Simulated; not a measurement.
LaP2Ru2:

```
La Ru P
1.0
    -2.01271    2.01271    5.47562
     2.01271   -2.01271    5.47562
     2.01271    2.01271   -5.47562
La Ru P
1 2 2
Direct
  0.00000 0.00000 0.00000
  0.25000 0.75000 0.50000
  0.75000 0.25000 0.50000
  0.35491 0.35491 0.00000
  0.64509 0.64509 0.00000
```

The cell is a database's computed one.

Base run:

| Item | Value |
| --- | --- |
| Program | unnamed code |
| Functional | PBEsol |
| Potentials or basis | built-in PAW |
| Cutoff | 420 eV (not typed: the program's choice for these potentials) |
| k mesh | 9 × 9 × 9 |
| Occupations | fermi-dirac, width 0.05 eV |
| Spin | no spin polarisation |

Its results: band gap on the k mesh none (metal or under the smearing width); pressure -3.4 GPa; largest force 0.146 eV/Å.

Q: The run is repeated on the same cell with these changes: functional from PBEsol to LDA. What comes out?

A: Band gap on the k mesh none (metal or under the smearing width); pressure -6.4 GPa; largest force 0.075 eV/Å.

LDA binds more tightly than PBEsol, so the same cell stands under less pressure.

Caveats: spin-orbit coupling is left out, which moves the levels of the heavy elements; the PAW data sets come from PBE, with cores solved anew for the run's functional, which leaves a small shift of forces and pressure.

Wall times with 5 atoms in the input: PBEsol band structure, 22 s; LDA band structure, 31 s. They ran on one thread of Intel Xeon at 2.3 GHz. Launch command: `dft run input.yaml --threads 1 --pin off --max-ram 3584MiB --backend cpu --events-out ev --progress --plain --runs-dir out`. This isn't a like-for-like benchmark. The hosts were shared with other jobs. The program was a development build.
